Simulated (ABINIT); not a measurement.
# CSO (R3m) in ABINIT: further runs

Aim: see how the results for CSO move with the level of theory and the settings. Levels: PBEsol, LDA. Tasks: single point.

Program: ABINIT 10.8.3 (patched build). These are calculated values, not measurements. Logs are shortened: lines on timing, memory, paths and dates and some standing lists are left out, and cuts for length are marked. The log counts tension as positive stress, the text compression.

### 1 Starting point

It takes space group R3m (No. 160, trigonal). Conventional cell: a = 6.588 Å, b = 6.588 Å, c = 6.071 Å, α = 90.00°, β = 90.00°, γ = 120.00°. S (site symmetry 3m) is surrounded by 1 C at 1.56 Å. O (site symmetry 3m) is surrounded by 1 C at 1.18 Å. C (site symmetry 3m) has 1 O at 1.18 Å as nearest neighbours.

The cell comes from a database or a generator and needn't be the stable form of this composition.

### 2 Single point, PBEsol

Input file run.abi:

```
# Pseudopotentials
pp_dirpath "./"
pseudos "S.upf, O.upf, C.upf"

# Structure
acell 3*1.0
rprim
     6.2247371159     3.5938536494     3.8238978106
    -6.2247371159     3.5938536494     3.8238978106
     0.0000000000    -7.1877072991     3.8238978106
ntypat 3
znucl 16 8 6
natom 3
typat 1 2 3
xred
     0.5410040000     0.5410040000     0.5410040000
     0.9914930000     0.9914930000     0.9914930000
     0.7977030000     0.7977030000     0.7977030000

# Plane-wave basis
ecut 37.0

# k points
kptopt 1
ngkpt 5 5 5
nshiftk 1
shiftk 0.0 0.0 0.0

# Exchange and correlation
ixc -116133

# Bands and occupations
nband 12
occopt 3
tsmear 0.05 eV

# SCF cycle
nstep 100
tolvrs 1.0e-10

# Output
iomode 3
prtwf 0
prtden 0
prteig 0
prtebands 0
prtvol 2
```

Potentials or basis: PseudoDojo NC SR PBEsol v0.4.1 standard.

On the command line:

```sh
$ mpirun --bind-to none -np 4 abinit run.abi > log 2>&1
```

run.abo:

```text
.Version 10.8.3 of ABINIT
 Symmetries : space group R3 m (#160); Bravais hR (rhombohedral)
================================================================================
 Values of the parameters that define the memory need of the present run
     intxc =       0    ionmov =       0      iscf =       7    lmnmax =       6
     lnmax =       6     mgfft =      48  mpssoang =       3    mqgrid =    3001
     natom =       3  nloc_mem =       1    nspden =       1   nspinor =       1
    nsppol =       1      nsym =       6    n1xccc =    2501    ntypat =       3
    occopt =       3   xclevel =       2
       mpw =        5547          nfft =      110592          nkpt =          19
================================================================================
================================================================================

--------------------------------------------------------------------------------
------------- Echo of variables that govern the present computation ------------
--------------------------------------------------------------------------------
 -outvars: echo values of preprocessed input variables --------
            acell      1.0000000000E+00  1.0000000000E+00  1.0000000000E+00 Bohr
              amu      3.20660000E+01  1.59994000E+01  1.20110000E+01
             ecut      3.70000000E+01 Hartree
              ixc     -116133
         kptrlatt        5    0    0      0    5    0      0    0    5
          kptrlen      4.07079018E+01
            natom           3
            nband          12
            ngfft          48      48      48
             nkpt          19
            nstep         100
             nsym           6
           ntypat           3
           occopt           3
           prtden           0
        prtebands           0
           prteig           0
           prtvol           2
            prtwf           0
            rprim      6.2247371159E+00  3.5938536494E+00  3.8238978106E+00
                      -6.2247371159E+00  3.5938536494E+00  3.8238978106E+00
                       0.0000000000E+00 -7.1877072991E+00  3.8238978106E+00
          spgroup         160
           tolvrs      1.00000000E-10
           tsmear      1.83746611E-03 Hartree
            typat      1  2  3
           xangst      9.4883694107E-17 -8.5886093242E-11  3.2841965554E+00
                       4.6495105030E-16 -1.5740196007E-10  6.0189164873E+00
                      -3.2352904265E-16 -1.2663730983E-10  4.8425029110E+00
            xcart      1.7930419568E-16 -1.6230119425E-10  6.2062320334E+00
                       8.7863014701E-16 -2.9744659621E-10  1.1374103736E+01
                      -6.1138128438E-16 -2.3930983290E-10  9.1510042656E+00
             xred      5.4100400000E-01  5.4100400000E-01  5.4100400000E-01
                       9.9149300000E-01  9.9149300000E-01  9.9149300000E-01
                       7.9770300000E-01  7.9770300000E-01  7.9770300000E-01
            znucl       16.00000    8.00000    6.00000

================================================================================

 chkinp: Checking input parameters for consistency.

================================================================================
== DATASET  1 ==================================================================

--- !DatasetInfo
iteration_state: {dtset: 1, }
dimensions: {natom: 3, nkpt: 19, mband: 12, nsppol: 1, nspinor: 1, nspden: 1, mpw: 5547, }
cutoff_energies: {ecut:  37.0, pawecutdg:  -1.0, }
electrons: {nelect:   1.60000000E+01, charge:   0.00000000E+00, occopt:   3.00000000E+00, tsmear:   1.83746611E-03, }
meta: {optdriver: 0, ionmov: 0, optcell: 0, iscf: 7, paral_kgb: 0, }
...

 Real(R)+Recip(G) space primitive vectors, cartesian coordinates (Bohr,Bohr^-1):
 R(1)=  6.2247371  3.5938536  3.8238978  G(1)=  0.0803247  0.0463755  0.0871711
 R(2)= -6.2247371  3.5938536  3.8238978  G(2)= -0.0803247  0.0463755  0.0871711
 R(3)=  0.0000000 -7.1877073  3.8238978  G(3)=  0.0000000 -0.0927509  0.0871711
 Unit cell volume ucvol=  5.1326179E+02 bohr^3
 Angles (23,13,12)=  9.97359550E+01  9.97359550E+01  9.97359550E+01 degrees

 getcut: wavevector=  0.0000  0.0000  0.0000  ngfft=  48  48  48
         ecut(hartree)=     37.000   => boxcut(ratio)=   2.15313

--- Pseudopotential description ------------------------------------------------
- pspini: atom type   1  psp file is ./S.upf
12 -116133 2 -1 1146                          pspcod,pspxc,lmax,lloc,mmax
     nproj     2     2     2

- pspini: atom type   2  psp file is ./O.upf
[... 128 lines left out ...]
  1.10E-16 1.61E-16 3.40E-16 3.91E-16 4.00E-16 3.23E-16 4.58E-16 4.40E-16
  2.85E-16 3.05E-16 1.11E-15 4.43E-15
  -0.4000 -0.4000  0.2000    1  4.67203E-14 kpt; spin; max resid(k); each band:
  1.07E-16 1.58E-16 3.46E-16 3.51E-16 3.40E-16 3.50E-16 4.72E-16 4.38E-16
  2.96E-16 3.03E-16 3.88E-16 4.67E-14
   0.4000  0.4000  0.4000    1  5.06410E-16 kpt; spin; max resid(k); each band:
  8.75E-17 1.53E-16 3.88E-16 3.65E-16 3.36E-16 3.57E-16 5.06E-16 4.58E-16
  2.85E-16 2.92E-16 1.96E-16 4.68E-16
  -0.4000  0.4000  0.4000    1  1.45369E-08 kpt; spin; max resid(k); each band:
  9.40E-17 1.55E-16 3.56E-16 4.05E-16 4.27E-16 3.26E-16 4.56E-16 4.86E-16
  2.77E-16 3.69E-16 6.94E-16 1.45E-08
 reduced coordinates (array xred) for    3 atoms
       0.541004000000      0.541004000000      0.541004000000
       0.991493000000      0.991493000000      0.991493000000
       0.797703000000      0.797703000000      0.797703000000
 rms dE/dt=  6.0302E-02; max dE/dt=  6.8688E-02; dE/dt below (all hartree)
    1       0.009376853557      0.009376853557      0.009376853557
    2       0.068687976990      0.068687976990      0.068687976990
    3      -0.078120774500     -0.078120774500     -0.078120774500

 cartesian coordinates (angstrom) at end:
    1      0.00000000000000    -0.00000000008589     3.28419655541154
    2      0.00000000000000    -0.00000000015740     6.01891648733586
    3     -0.00000000000000    -0.00000000012664     4.84250291096082

 cartesian forces (hartree/bohr) at end:
    1      0.00000000000000    -0.00000000000000    -0.00245704828064
    2     -0.00000000000000     0.00000000000000    -0.01796769379772
    3     -0.00000000000000    -0.00000000000000     0.02042474207836
 frms,max,avg= 9.1046093E-03 2.0424742E-02   0.000E+00  0.000E+00  4.877E-06 h/b

 cartesian forces (eV/Angstrom) at end:
    1      0.00000000000000    -0.00000000000000    -0.12634650256549
    2     -0.00000000000000     0.00000000000000    -0.92393596348678
    3     -0.00000000000000    -0.00000000000000     1.05028246605228
 frms,max,avg= 4.6817783E-01 1.0502825E+00   0.000E+00  0.000E+00  2.508E-04 e/A
 length scales=  1.000000000000  1.000000000000  1.000000000000 bohr
              =  0.529177210544  0.529177210544  0.529177210544 angstroms
 Fermi (or HOMO) energy (hartree) =  -0.00095   Average Vxc (hartree)=  -0.25178
 Eigenvalues (hartree) for nkpt=  19  k points:
 kpt#   1, nband= 12, wtk=  0.00800, kpt=  0.0000  0.0000  0.0000 (reduced coord)
  -0.87520   -0.59255   -0.33707   -0.25408   -0.25408   -0.25118   -0.10730   -0.10730
   0.07926    0.07926    0.10414    0.21201
      occupation numbers for kpt#   1
   2.00000    2.00000    2.00000    2.00000    2.00000    2.00000    2.00000    2.00000
   0.00000    0.00000    0.00000    0.00000
 kpt#   2, nband= 12, wtk=  0.04800, kpt=  0.2000  0.0000  0.0000 (reduced coord)
  -0.87509   -0.59243   -0.33304   -0.26070   -0.25425   -0.25401   -0.11125   -0.10562
   0.08076    0.08443    0.12751    0.21109
      occupation numbers for kpt#   2
   2.00000    2.00000    2.00000    2.00000    2.00000    2.00000    2.00000    2.00000
   0.00000    0.00000    0.00000    0.00000
 kpt#   3, nband= 12, wtk=  0.04800, kpt=  0.4000  0.0000  0.0000 (reduced coord)
  -0.87492   -0.59223   -0.32459   -0.27374   -0.25778   -0.25452   -0.11715   -0.10285
   0.08317    0.09691    0.17531    0.20956
      occupation numbers for kpt#   3
   2.00000    2.00000    2.00000    2.00000    2.00000    2.00000    2.00000    2.00000
[... 82 lines left out ...]
      occupation numbers for kpt#  17
   2.00000    2.00000    2.00000    2.00000    2.00000    2.00000    2.00000    2.00000
   0.00000    0.00000    0.00000    0.00000
 kpt#  18, nband= 12, wtk=  0.01600, kpt=  0.4000  0.4000  0.4000 (reduced coord)
  -0.87451   -0.58958   -0.33354   -0.26635   -0.26635   -0.25845   -0.11473   -0.11473
   0.09564    0.09564    0.16229    0.25371
      occupation numbers for kpt#  18
   2.00000    2.00000    2.00000    2.00000    2.00000    2.00000    2.00000    2.00000
   0.00000    0.00000    0.00000    0.00000
 kpt#  19, nband= 12, wtk=  0.04800, kpt= -0.4000  0.4000  0.4000 (reduced coord)
  -0.87451   -0.58992   -0.32687   -0.26764   -0.26518   -0.26508   -0.11915   -0.11688
   0.10215    0.10454    0.17713    0.24058
      occupation numbers for kpt#  19
   2.00000    2.00000    2.00000    2.00000    2.00000    2.00000    2.00000    2.00000
   0.00000    0.00000    0.00000    0.00000
 Total charge density [el/Bohr^3]
)     Maximum=    9.7826E-01  at reduced coord.    0.0208    0.0417    0.0417
)Next maximum=    9.7826E-01  at reduced coord.    0.0417    0.0208    0.0417
)     Minimum=    5.7138E-04  at reduced coord.    0.5000    0.1458    0.0000
)Next minimum=    5.7138E-04  at reduced coord.    0.1458    0.5000    0.0000
   Integrated=    1.6000E+01

--- !EnergyTerms
iteration_state     : {dtset: 1, }
comment             : Components of total free energy in Hartree
kinetic             :  1.86993068168345E+01
hartree             :  1.30387533877993E+01
xc                  : -9.22469250672822E+00
Ewald energy        : -1.59862173167859E+01
psp_core            :  6.01536323393580E-01
local_psp           : -3.93764391890381E+01
non_local_psp       : -1.22804667814315E+00
internal            : -3.34757991626680E+01
'-kT*entropy'       :  1.25294605474896E-15
total_energy        : -3.34757991626680E+01
total_energy_eV     : -9.10922900908245E+02
band_energy         : -5.60377971290347E+00
...

 Cartesian components of stress tensor (hartree/bohr^3)
  sigma(1 1)=  9.34537689E-06  sigma(3 2)=  3.08934649E-14
  sigma(2 2)=  9.34537689E-06  sigma(3 1)=  0.00000000E+00
  sigma(3 3)=  7.61493284E-05  sigma(2 1)=  0.00000000E+00

-Cartesian components of stress tensor (GPa)         [Pressure= -9.3010E-01 GPa]
- sigma(1 1)=  2.74950481E-01  sigma(3 2)=  9.08917119E-10
- sigma(2 2)=  2.74950481E-01  sigma(3 1)=  0.00000000E+00
- sigma(3 3)=  2.24039059E+00  sigma(2 1)=  0.00000000E+00

== END DATASET(S) ==============================================================
================================================================================

 -outvars: echo values of variables after computation  --------
            acell      1.0000000000E+00  1.0000000000E+00  1.0000000000E+00 Bohr
           etotal     -3.3475799163E+01
            fcart      8.4051828479E-20 -1.1089495894E-19 -2.4570482806E-03
                      -6.9836058854E-20  2.7404110198E-19 -1.7967693798E-02
                      -1.4215769626E-20 -1.6314614304E-19  2.0424742078E-02
            rprim      6.2247371159E+00  3.5938536494E+00  3.8238978106E+00
                      -6.2247371159E+00  3.5938536494E+00  3.8238978106E+00
                       0.0000000000E+00 -7.1877072991E+00  3.8238978106E+00
           strten      9.3453768940E-06  9.3453768937E-06  7.6149328371E-05
                       3.0893464943E-14  0.0000000000E+00  0.0000000000E+00
           xangst      9.4883694107E-17 -8.5886093242E-11  3.2841965554E+00
                       4.6495105030E-16 -1.5740196007E-10  6.0189164873E+00
                      -3.2352904265E-16 -1.2663730983E-10  4.8425029110E+00
             xred      5.4100400000E-01  5.4100400000E-01  5.4100400000E-01
                       9.9149300000E-01  9.9149300000E-01  9.9149300000E-01
                       7.9770300000E-01  7.9770300000E-01  7.9770300000E-01
 Calculation completed.
```

It took 22 s on 4 MPI ranks of Intel Xeon Platinum 8259CL at 2.50GHz (Skylake/Cascade Lake), shared host; peak memory 0.36 GiB.

What came out:

- Free energy: -910.9229 eV
- Pressure: -0.9 GPa
- Largest force: 1.050 eV/Å
- Band gap on the k mesh: 4.94 eV, indirect (least direct gap 5.06 eV)
- Valence electrons inside the program's atomic spheres: S 4.03; O 6.51; C 5.09

Forces on the atoms (eV/Å):
```
S    0.000  0.000 -0.126
O    0.000  0.000 -0.924
C    0.000  0.000  1.050
```

Stress tensor (GPa, compression positive):
```
-0.27  0.00  0.00
 0.00 -0.27  0.00
 0.00  0.00 -2.24
```

Caveat: an odd mesh through Γ misses points on the zone boundary, where band edges often lie; forces of over 1 eV/Å show positions far from the minimum, so gaps and moduli don't describe the material at rest.

[end of part 1 of 2]
